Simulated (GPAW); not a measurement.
Runs of GPAW 26.7.0 on MnO. It takes space group Fm-3m (No. 225, cubic). Conventional cell: a = 4.448 Å, b = 4.448 Å, c = 4.448 Å, α = 90.00°, β = 90.00°, γ = 90.00°. Mn (site symmetry m-3m) is surrounded by 6 O at 2.22 Å. O (site symmetry m-3m) is surrounded by 6 Mn at 2.22 Å. The cell is a database's computed one.

```tsv
task	level	potentials or basis	cell	k mesh	cutoff (eV)	optimizer	fmax	max steps	convergence	lines	gap on the mesh (eV)	pressure (GPa)	moment (μB)	relaxed volume (Å³/atom)
relaxation of cell and atoms	PBEsol	PAW data sets generated in the run's folder for this functional, pw	relaxed	9 × 9 × 9	800	BFGS	0.02 eV/Å	60	density=1e-05 forces=0.0001	-	none	-0.1	(b)	(c)
relaxation of cell and atoms	PBEsol+D3	PAW data sets generated in the run's folder for this functional, pw	relaxed	9 × 9 × 9	800	BFGS	0.02 eV/Å	60	density=1e-05 forces=0.0001	-	none	0.1	4.56	10.31
magnons	LDA	the program's PAW data sets (release 1.2.1) made for this functional, pw	Fm-3m, 11.66 Å³/atom	8 × 8 × 8	550	-	-	-	-	2	none	-	4.73	-
relaxation of cell and atoms	PBEsol+D4	PAW data sets generated in the run's folder for this functional, pw	relaxed	9 × 9 × 9	800	BFGS	0.02 eV/Å	60	density=1e-05 forces=0.0001	-	none	-0.1	4.59	(a)
relaxation of cell and atoms	PBEsol+D3(BJ)+ATM	PAW data sets generated in the run's folder for this functional, pw	relaxed	9 × 9 × 9	800	BFGS	0.02 eV/Å	60	density=1e-05 forces=0.0001	-	none	0.2	4.56	10.29
relaxation of cell and atoms	PBEsol+D3(BJ)	PAW data sets generated in the run's folder for this functional, pw	relaxed	9 × 9 × 9	800	BFGS	0.02 eV/Å	60	density=1e-05 forces=0.0001	-	none	-0.2	4.55	10.28
single point	PBEsol	PAW data sets generated in the run's folder for this functional, pw	Fm-3m, 11.0 Å³/atom	10 × 10 × 10	800	-	-	-	-	-	none	-5.9	4.72	-
```

Alike in all rows: spin collinear, ferromagnetic start; smearing fermi-dirac 0.05 eV.

Question: Fill in the values left out.

Answer: (a) 10.44; (b) 4.60; (c) 10.47.

Caveats: a cell with one magnetic atom can't hold antiferromagnetic order, which such compounds often take; semilocal functionals often make such compounds metallic where correlation or magnetic order opens a gap, which also shifts bond lengths; each step starts from the last one's moments, so a moment once lost doesn't come back (some runs); the real-space grid changes only in steps as the cell moves (some runs); pairwise dispersion overbinds metals, which lowers pressure and volume (some runs); the number of bands moves the energies at small q by some ten meV (some runs); the exchange constants hang on this mesh and on the site radius (some runs).

A gap of «none» marks a metal or a gap under the smearing width.

Run times: 7 timed runs behind this (inputs of 2 atoms) took 59 s to 14 min of wall time each (median 4.8 min), on one thread of Arm Neoverse V1 or Arm Neoverse V2. Of these: PBEsol single point, 59 s; PBEsol cell relaxation, 2.6 min; PBEsol+D3(BJ) cell relaxation, 5.1 min; PBEsol+D3 cell relaxation, 5.4 min; PBEsol+D4 cell relaxation, 14 min. This isn't a like-for-like benchmark. The hosts were shared with other jobs, which can slow a run.
